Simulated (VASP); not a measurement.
IrO2 under changes of volume

One of the cells (10.021 Å³/atom); the others are scaled copies at fixed shape and fractional positions:

```
Ir O
1.0
     4.93585    0.00000    0.00000
     0.00000    4.93585    0.00000
     0.00000    0.00000    4.93585
Ir O
4 8
Direct
  0.00000 0.00000 0.00000
  0.00000 0.50000 0.50000
  0.50000 0.00000 0.50000
  0.50000 0.50000 0.00000
  0.34987 0.34987 0.34987
  0.65013 0.84987 0.15013
  0.15013 0.65013 0.84987
  0.84987 0.15013 0.65013
  0.65013 0.65013 0.65013
  0.34987 0.15013 0.84987
  0.84987 0.34987 0.15013
  0.15013 0.84987 0.34987
```

Measurements of this composition are mostly on another form, of space group No. 136.

```yaml
Program: VASP 6.6.1
Functional: PBE
Potentials_or_basis: VASP PAW PBE potentials, release 64 (Ir, O)
Cutoff: 520 eV
k_mesh: 6 × 6 × 6
Occupations: fermi-dirac, width 0.05 eV
Spin: no spin polarisation
```

```tsv
volume (Å³/atom)	energy over the lowest point (meV/atom)	pressure (GPa)	largest force (eV/Å)
9.235	63.73	28.7	0.139
9.431	33.70	20.0	0.086
9.628	13.78	12.2	0.037
10.021	0.00	-0.9	0.046
10.217	4.26	-6.4	0.081
10.414	?	?	?
```

Problem. What does the run at 10.414 Å³/atom give?

Solution. Energy over the lowest point 14.89 meV/atom; pressure -11.2 GPa; largest force 0.112 eV/Å.

Worked out: A Birch-Murnaghan fit of order 3 (a polynomial in V^(-2/3)) to the other rows has its minimum at 10.00 Å³/atom with B0 = V·E''(V) = 299 GPa and B' = 5.0 at fixed shape and positions, which overstates the stiffness. It gives 14.86 meV/atom at 10.414 Å³/atom, against the run's 14.89, and -dE/dV = -11.0 GPa, against -11.2.

Energies are extrapolated to zero smearing.

Time and hardware: 6 timed runs behind this (PBE equation of state; inputs of 12 atoms) took 81 s to 2.5 min of wall time each (median 1.7 min), on one MPI rank of Intel Xeon 6975P-C (Granite Rapids). Launch command: `mpirun -np 1 vasp_std > vasp.out`. The hosts were shared with other jobs, which can slow a run.
